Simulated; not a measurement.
# AlP with yttrium replacing Al: gradients before and after relaxing the atoms

Start: a supercell of AlP (zinc blende type, F-43m) built from a Materials Project structure (computed, not necessarily an observed phase), with all atoms left at the host's positions.

Space group F-43m (No. 216); a = 16.4189 Å.

```
site  Wyckoff  site symmetry       x       y       z
   Y       4a           -43m  0.0000  0.0000  0.0000
 Al2      48h            ..m  0.1667  0.0000  0.1667
 Al5      16e            .3m  0.3333  0.8333  0.1667
 Al9      16e            .3m  0.6667  0.6667  0.3333
Al15      24f           2.mm  0.5000  0.6667  0.5000
 P28      16e            .3m  0.0833  0.9167  0.0833
 P29      24g           2.mm  0.2500  0.9167  0.2500
 P33      48h            ..m  0.5833  0.7500  0.4167
 P41      16e            .3m  0.4167  0.5833  0.4167
 P54       4c           -43m  0.7500  0.2500  0.7500
```

One atom of each set is listed; the run and its k-mesh use a cell of 54 atoms with edges of 11.61, 11.61, 11.61 Å.

Level of theory: DFT, PBE, plane waves and PAW, scalar-relativistic, 420 eV cutoff, Γ-centred 2×2×2 k-points, Fermi–Dirac smearing 0.01 eV.

The largest force at the start is 3.8 eV/Å. Relaxing the ions at fixed cell moves them by 0.250 Å at most (atom 28, P) and 0.071 Å rms.

```json
{"site": "Y", "moved (Å)": "0.000", "first shell before": "4 P at 2.37 Å", "first shell after": "4 P at 2.62 Å", "V_zz before (10²¹ V/m²)": "0.00", "η before": "–"}
{"site": "Al2", "moved (Å)": "0.043", "first shell before": "4 P at 2.37 Å", "first shell after": "4 P at 2.33–2.37 Å", "V_zz before (10²¹ V/m²)": "0.28", "η before": "0.60"}
{"site": "P28", "moved (Å)": "0.250", "first shell before": "1 Y at 2.37 Å, 3 Al at 2.37 Å", "first shell after": "3 Al at 2.33 Å, 1 Y at 2.62 Å", "V_zz before (10²¹ V/m²)": "-6.44", "η before": "0.00"}
{"site": "P29", "moved (Å)": "0.005", "first shell before": "4 Al at 2.37 Å", "first shell after": "4 Al at 2.34–2.37 Å", "V_zz before (10²¹ V/m²)": "0.079", "η before": "0.48"}
{"site": "P33", "moved (Å)": "0.001", "first shell before": "4 Al at 2.37 Å", "first shell after": "4 Al at 2.37 Å", "V_zz before (10²¹ V/m²)": "-0.049", "η before": "0.33"}
{"site": "P41", "moved (Å)": "0.001", "first shell before": "4 Al at 2.37 Å", "first shell after": "4 Al at 2.37 Å", "V_zz before (10²¹ V/m²)": "-0.066", "η before": "0.00"}
```

(1) What are V_zz and η after the relaxation?

Answers

(1) 

```json
{"site": "Y", "V_zz after": "0.00", "η after": "–", "change of V_zz": "0.00"}
{"site": "Al2", "V_zz after": "-0.53", "η after": "0.23", "change of V_zz": "–"}
{"site": "P28", "V_zz after": "-5.28", "η after": "0.00", "change of V_zz": "+1.16"}
{"site": "P29", "V_zz after": "-1.03", "η after": "0.01", "change of V_zz": "-1.11"}
{"site": "P33", "V_zz after": "0.039", "η after": "0.36", "change of V_zz": "–"}
{"site": "P41", "V_zz after": "-0.054", "η after": "0.00", "change of V_zz": "+0.01"}
```

The largest change of V_zz along a kept axis is on P28, from -6.44 to -5.28. Small gradients that grow severalfold: P29 (0.079 to -1.03). In per cent, |V_zz| changes by -18 on P (all sites that start above 0.5). V_zz changes sign on P29 (same axis). On Al2, P33 the largest principal value lies along another axis in the second run, so the two V_zz can't be compared directly. Other sites with |V_zz| of 0.02 or less aren't listed.

The defect repeats with the cell of 54 atoms, so it feels its images: sites between two images don't show the values beside a lone defect, and zeros or small values of η there can come from the images' arrangement. Without spin–orbit coupling (the program notes it for Y) the gradients can shift by some per cent, and by up to a factor of two, as the program warns.
Before: The neighbours have not yet relaxed around the defect (largest force 3.8 eV/Å), so the values at and beside it are those of a strained start, not of the defect in a real crystal.
After: The relaxation keeps the site symmetry -43m of the start, so the impurity can't leave its site; a start off the site could end lower.

Cost: of two timed runs behind this (inputs of 54 atoms), the shorter needed 85 s of wall time and the longer 3.6 min, on one thread of Arm Neoverse V1. Launch command: `dft run input.yaml --threads 1 --pin off --max-ram 3072MiB --backend cpu --events-out ev --progress --plain --runs-dir out`. The machines were shared, so the times are rough. The program was a development build.
